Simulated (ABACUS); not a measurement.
Runs of ABACUS 3.10.1 on SiRu. Symmetry: Pm-3m, No. 221, cubic system. The conventional cell has a = 2.916 Å, b = 2.916 Å, c = 2.916 Å, α = 90.00°, β = 90.00°, γ = 90.00°. Around Ru (site symmetry m-3m) lie 8 Si at 2.53 Å. Around Si (site symmetry m-3m) lie 8 Ru at 2.53 Å. The cell comes from a database or a generator and needn't be the stable form of this composition.

| task | level | potentials or basis | k mesh | cutoff (eV) | threshold of the eigensolver | path | points for each segment of the path | symmetry key | gap on the mesh (eV) | pressure (GPa) | V0 of scaled cells (Å³/atom) | B0 (GPa) |
| --- | --- | --- | --- | --- | --- | --- | --- | --- | --- | --- | --- | --- |
| equation of state | PBEsol | PseudoDojo NC SR 0.4.1 PBEsol standard, plane waves | 9 × 9 × 9 | 1143 | - | - | - | 1 | - | - | 12.34 | (a) |
| equation of state | LDA | PseudoDojo NC SR 0.4.1 LDA stringent, plane waves | 7 × 7 × 7 | 1211 | - | - | - | 1 | - | - | 12.18 | (b) |
| single point | PBEsol | PseudoDojo NC SR 0.4.1 PBEsol standard, plane waves | 9 × 9 × 9 | 1143 | - | - | - | 1 | none | -1.3 | - | - |
| single point | LDA | PseudoDojo NC SR 0.4.1 LDA stringent, plane waves | 7 × 7 × 7 | 1211 | - | - | - | 1 | none | -4.9 | - | - |

Alike in all rows: no spin polarisation; cell as given; smearing fermi-dirac 0.05 eV.

Problem. Estimate the missing entries.

Solution. (a) 278; (b) 279.

A k mesh can miss the band edges, and the runs leave out spin-orbit coupling on Ru.

A gap of «none» marks a metal or a gap under the smearing width.

Not every run made on this cell is shown here.

Wall time of the runs with 2 atoms in the input, where recorded: PBEsol single point, 5.4 s; LDA band structure, 7.5 s; PBEsol equation of state, 57 s. They ran on 4 MPI ranks of AMD EPYC 7R43 (Zen 3). Launch command of the longest: `OMP_NUM_THREADS=1 mpirun -np 4 abacus > log`. The times give a sense of scale, and aren't a controlled comparison. The hosts were shared with other jobs, which can slow a run.
